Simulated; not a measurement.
# What is wrong with this input? (NbAs2)

The input below was meant for crystalline NbAs2, with r2SCAN, plane waves and PAW.

```yaml
crystal:
  lattice:
    - [4.6785, -1.69115, 0.0]
    - [4.6785, 1.69115, 0.0]
    - [-3.83223, 0.0, 6.78449]
  atoms:
    - { symbol: Nb, position: [0.8444, 0.8444, 0.3044] }
    - { symbol: Nb, position: [0.1556, 0.1556, 0.6956] }
    - { symbol: As, position: [0.0729, 0.2069, 0.0257] }
    - { symbol: As, position: [0.7931, 0.9271, 0.9743] }
    - { symbol: As, position: [0.6068, 0.5828, 0.3928] }
    - { symbol: As, position: [0.4172, 0.3932, 0.6072] }
basis:
  ecutwfc: 500
kpoints:
  mp_grid: { grid: [12, 12, 6] }
hamiltonian:
  xc: r2scan
  hubbard: { sites: [{ species: Fe, l: d, u_eff: 4.0 }] }
scf:
  occupations: { method: gaussian, width: 0.1 }
output:
  forces: true
  stress: true
  eigenvalues: true
```

Command:

```bash
dft run input.yaml --threads 1 --pin off --max-ram 2560MiB --backend cpu --events-out ev --progress --plain --runs-dir out
```

Output, shortened:

```text
Error: inconsistent input (hamiltonian.hubbard.sites[].species, crystal.atoms): hamiltonian.hubbard: Fe is not a species of this cell
```

**Question.** What is the cause?
A. A Hubbard U on a species that isn't in the cell
B. A charge on a gapped cell under fixed occupations
C. Plain mixing at a large step in a long cell
D. A relaxation cut at too few steps
E. Too few SCF iterations allowed

**Answer.** A. The entry names no atom of the cell. The cure is the entry removed.

Fix:

```diff
 hamiltonian:
-  hubbard: { sites: [{ species: Fe, l: d, u_eff: 4.0 }] }
```

With the mended input the run converges and gives no gap, a pressure of 3.38 GPa.

The mended run took 3.1 min on 1 thread of Intel(R) Xeon(R) Platinum 8375C CPU @ 2.90GHz (Ice Lake), with other jobs on the host, peak memory 1.6 GiB.